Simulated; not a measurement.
# Debugging a calculation of Ga$_{2}$Cu

Intended: Ga$_{2}$Cu, PBE, plane waves and PAW. The input:

```yaml
crystal:
  lattice:
    - [1.49757091, 0.0, 0.0]
    - [0.0, 1.49757091, 0.0]
    - [0.0, 0.0, 3.089864503]
  atoms:
    - { symbol: Ga, position: [0.5, 0.5, 0.295] }
    - { symbol: Ga, position: [0.5, 0.5, 0.705] }
    - { symbol: Cu, position: [0.0, 0.0, 0.0] }
basis:
  ecutwfc: 420
kpoints:
  mp_grid: { grid: [14, 14, 8] }
hamiltonian:
  xc: pbe
scf:
  occupations: { method: gaussian, width: 0.1 }
output:
  forces: true
  stress: true
  eigenvalues: true
```

From the log (HF is the Harris–Foulkes energy, dr2 the density residual in eV):

```text
Pseudopotential: Ga, paw, valence charge 13, recommended cutoff 420 eV (normal)
Pseudopotential: Cu, paw, valence charge 19, recommended cutoff 420 eV (normal)
Crystal: 3 atoms, lattice volume = 6.930 Å³
Basis set: ecut = 420 eV, 151 PW (Γ), exchange–correlation on 24×24×48 points (8 copies of the dense FFT grid, shifted against one another)
Bands: 27, of which v1, the nominal top of the filled ones, is band 23 counted from 1 (22 counted from 0)
Symmetry: 16 space group operations
Space group: P4/mmm (ITA 123), of the structure as read, at distance tolerance 1.9e-5 Å
k-points: 180 of 1568
Initial density: superposition of atomic densities, corrected by the library's trained network
SCF iter   1: HF=-14141.732697 eV  Δρ=2.96e0  dr2=7.24e2
SCF iter   2: HF=-14001.912720 eV  Δρ=2.06e0  dr2=3.83e2
SCF iter   3: HF=-13923.277301 eV  Δρ=1.34e0  dr2=1.35e2
SCF iter   4: HF=-13897.014655 eV  Δρ=5.96e-1  dr2=2.23e1
   ...
SCF iter   9: HF=-13893.413935 eV  Δρ=2.08e-4  dr2=9.60e-7
SCF iter  10: HF=-13893.413934 eV  Δρ=6.44e-5  dr2=9.03e-8
SCF iter  11: F=-13893.413934 eV  HF=-13893.413934 eV  Δρ=2.72e-5  dr2=3.74e-8
Error: refused after 11 iterations: one_centre_occupation = 2.37e0 (threshold 2.00e0); read on the Cu atom at site 2 (counted from 0), in its partial waves of l = 1. The loop had accepted its state. The figure is how many electrons the atom's PAW partial-wave expansion lays in one spin orbital inside its sphere …
```

**Question.** What is the cause?
A. A functional's name that the program doesn't know
B. An SCF threshold too tight for the iterations allowed
C. Cartesian positions typed as fractional ones
D. A relaxation cut at too few steps
E. Lattice vectors converted from bohr twice

**Answer.** E. Every length is 0.529 of its true value, so the cell is crushed to 15 % of its volume. The cure is the vectors in angstrom.

Fix:

```diff
 crystal:
   lattice:
-    - [1.49757091, 0.0, 0.0]
-    - [0.0, 1.49757091, 0.0]
-    - [0.0, 0.0, 3.089864503]
+    - [2.83, 0.0, 0.0]
+    - [0.0, 2.83, 0.0]
+    - [0.0, 0.0, 5.839]
```

With the mended input the run converges and gives no gap, a pressure of 1.34 GPa.

Run times: of two timed runs behind this (inputs of 3 atoms; 1 unconverged or failed), the shorter lasted 4.6 s of wall time and the longer 4.7 s, on 2 threads (processor not recorded). The program was a development build.
